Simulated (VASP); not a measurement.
**Zn3Ag4 in VASP: the effect of field v per ang**

Zn3Ag4, a slab with vacuum:

```xyz
7
Lattice="2.8723 0.0000 0.0000 1.4357 2.4877 0.0000 0.0000 0.0000 28.2527" Properties=species:S:1:pos:R:3 pbc="T T T"
Ag    1.4548    0.8401    7.5000
Ag    1.4800    0.8546   11.9176
Ag    1.5051    0.8691   16.3351
Ag    1.5303    0.8837   20.7527
Zn    2.9035    1.6766    9.7088
Zn    2.9286    1.6912   14.1263
Zn    2.9538    1.7057   18.5439
```

Alike in all runs:

```yaml
Program: VASP 6.6.1
Task: work function
Functional: PBE
Potentials_or_basis: VASP PAW PBE potentials, release 64 (Ag, Zn)
Cutoff: 520 eV
k_mesh: 11 × 11 × 1
Occupations: fermi-dirac, width 0.05 eV
Spin: no spin polarisation
```

```csv
field v per ang,work function (eV)
-0.1,5.04
0,?
0.1,4.18
```

**Question.** What does the run with field v per ang 0 give?

**Answer.** Work function 4.62 eV.

Cost: 3 timed runs behind this needed 4.3 to 9.8 min of wall time each, on one MPI rank of Intel Xeon 6975P-C (Granite Rapids). Launch command: `mpirun -np 1 vasp_std > vasp.out`. The hosts were shared with other jobs.
